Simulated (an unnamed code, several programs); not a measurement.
CsPbF₃ (started from an entry of an open crystallographic database), relaxed with PBE in the unnamed code (plane waves, PAW): space group R3c (No. 161), trigonal; conventional cell a = 6.946 Å, c = 16.717 Å, 23.28 Å³ an atom. Cs is surrounded by 12 F at 3.10–3.85 Å; Pb is surrounded by 6 F at 2.42–2.52 Å; F is surrounded by 2 Pb at 2.42–2.52 Å and 4 Cs at 3.10–3.85 Å. The cell was then scaled with its shape and fractional coordinates held, which makes it stiffer than a relaxed compression. The values are computed, spin-unpolarised, and not measurements.

| V (Å³/atom) | E (meV/atom) |
| --- | --- |
| 21.888 | 11.90 |
| 23.285 | 0.00 |
| 23.983 | 2.41 |
| 24.682 | 9.12 |

Q: Pass a cubic E = c₀ + c₁u + c₂u² + c₃u³, with u = V − 23.460 Å³, through these points.

A: c₀ = 0.15, c₁ = +1.765, c₂ = 5.138, c₃ = -0.4703 (meV and Å³).

Q: Where is the minimum, and what bulk modulus follows?

A: dE/du = 0 at u = -0.168, so V₀ = 23.29 Å³. B = V₀ d²E/dV² = 23.29 × (2c₂ + 6c₃u) = 23.29 × 10.750 = 250 meV/Å³, and 1 meV/Å³ is 0.16022 GPa: 40 GPa. A third-order Birch-Murnaghan fit to all five points gives 23.29 Å³ and 40 GPa.

Q: Predict the energy and the pressure at the withheld volume, 22.586 Å³.

A: With u = -0.874: E ≈ 2.85 meV and P = −dE/dV ≈ +1.33 GPa. The run gives 2.82 meV and, from its stress, +1.32 GPa.

Run times: 5 of the runs behind this (PBE single point; inputs of 10 atoms) took 6.2 to 6.7 s of wall time each (median 6.3 s), on 2 threads of Arm Neoverse V1. Launch command: `dft run input.yaml --threads 2 --pin off --max-ram 3686MiB --backend cpu --events-out ev --progress --plain --runs-dir out`. The hosts were shared, so the times are rough. The unnamed code was a development build.
